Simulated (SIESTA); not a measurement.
# TePtSe under changes of volume

One of the cells (24.021 Å³/atom); the others are scaled copies at fixed shape and fractional positions:

```
CELL_PARAMETERS angstrom
3.93355 0.00000 0.00000
-1.96677 3.40655 0.00000
0.00000 0.00000 5.37780
ATOMIC_POSITIONS crystal
Pt 0.33333 0.66667 0.99249
Te 0.00000 0.00000 0.25261
Se 0.66667 0.33333 0.75490
```

The cell comes from a database or a generator and needn't be the stable form of this composition.

```yaml
Program: SIESTA 5.4.2
Functional: PBEsol
Potentials_or_basis: PseudoDojo 0.4 standard (PBEsol files)
Basis: DZP (energy shift 0.003 Ry; two zetas on semicore shells)
Grid_cutoff: 800 Ry
Energy_shift: 0.003 Ry
k_mesh: 8 × 8 × 5
Occupations: fermi-dirac, width 0.05 eV
Spin: no spin polarisation
```

```csv
volume (Å³/atom),energy over the lowest point (meV/atom),pressure (GPa),largest force (eV/Å)
22.137,35.15,8.6,1.541
22.608,14.41,5.5,1.165
23.079,2.38,2.7,0.839
24.021,0.00,-1.8,0.267
24.492,?,?,?
24.962,21.91,-5.4,0.239
```

Question: What does the run at 24.492 Å³/atom give?

Answer: Energy over the lowest point 8.24 meV/atom; pressure -3.8 GPa; largest force 0.067 eV/Å.

Worked out: A Birch-Murnaghan fit of order 3 (a polynomial in V^(-2/3)) to the other rows has its minimum at 23.62 Å³/atom with B0 = V·E''(V) = 113 GPa and B' = 4.8 at fixed shape and positions, which overstates the stiffness. It gives 8.29 meV/atom at 24.492 Å³/atom, against the run's 8.24, and -dE/dV = -3.8 GPa, against -3.8.

Energies are extrapolated to zero smearing.

Caveats: short orbitals over semicore shells can move pressures by several GPa; the basis of atomic orbitals isn't converged, which shifts pressures, moduli and gaps; forces of over 1 eV/Å show positions far from the minimum, so gaps and moduli don't describe the material at rest (some runs).

Cost: 6 timed runs behind this (PBEsol single point; inputs of 3 atoms) took 1.7 to 1.8 min of wall time each (median 1.8 min), on one thread of Intel Xeon Platinum 8259CL (Skylake/Cascade Lake). Launch command of the longest: `siesta < TePtSe.fdf > TePtSe.out 2>&1`. The hosts were shared with other jobs.
